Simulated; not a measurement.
A crystal relaxed with r2SCAN in a plane-wave code has space group R-3m:H (No. 166) and a = 5.609 Å, c = 20.119 Å.

```
atom  site       x       y       z
  Xx    6c  0.0000  0.0000  0.7980
  Xx    3a  0.0000  0.0000  0.0000
   V    6c  0.6667  0.3333  0.9273
   O   18h  0.8326  0.1674  0.8986
   O    6c  0.3333  0.6667  0.9886
```

The r2SCAN gap is indirect, 4.10 eV (T to L), below the direct gap of 4.26 eV at k = (1/3, 1/3, -1/3). HSE06 gives an indirect gap of 5.29 eV, from Γ to L; the least direct gap is 5.49 eV at k = (1/3, 1/3, -1/3). The PBE gap is indirect, 3.70 eV (T to L), below the direct gap of 3.87 eV at k = (1/3, 1/3, -1/3). Meshes: r2SCAN 6×6×6, HSE06 4×4×4, PBE 6×6×6. r2SCAN's ε∞ is 3.6 along all three axes, to this precision.

Question: Which element is Xx?
A. Ca
B. Sr
C. Ba
D. Mg

Answer: B. Xx is Sr: Sr3V2O8 (R-3m) from a database structure. Around Sr lie 10 O at 2.41–2.87 Å; around Sr lie 6 O at 2.61 Å; around V lie 4 O at 1.69–1.71 Å; around O lie 1 V at 1.71 Å and 4 Sr at 2.60–2.87 Å; around O lie 1 V at 1.69 Å and 1 Sr at 2.41 Å.

No spin polarisation and no zero-point or thermal motion.

Coordinates of k points refer to the reciprocal vectors of the primitive cell of the runs.

For a response run the program warns that the ground state's bands aren't all converged, so ε∞ carries an extra error.

Timing: 7 timed runs behind this (inputs of 13 atoms) took 18 s to 2.1 min of wall time each (median 80 s), on one NVIDIA H100 GPU, with 2 threads of AMD EPYC 7R13 (Zen 3). Among them: r2SCAN single point, 18 s; PBE band structure, 29 s; r2SCAN relaxation, 70 s; PBE relaxation, 80 s; HSE06 single point, 1.8 min. This isn't a like-for-like benchmark. The hosts were shared with other jobs. The program was a development build.
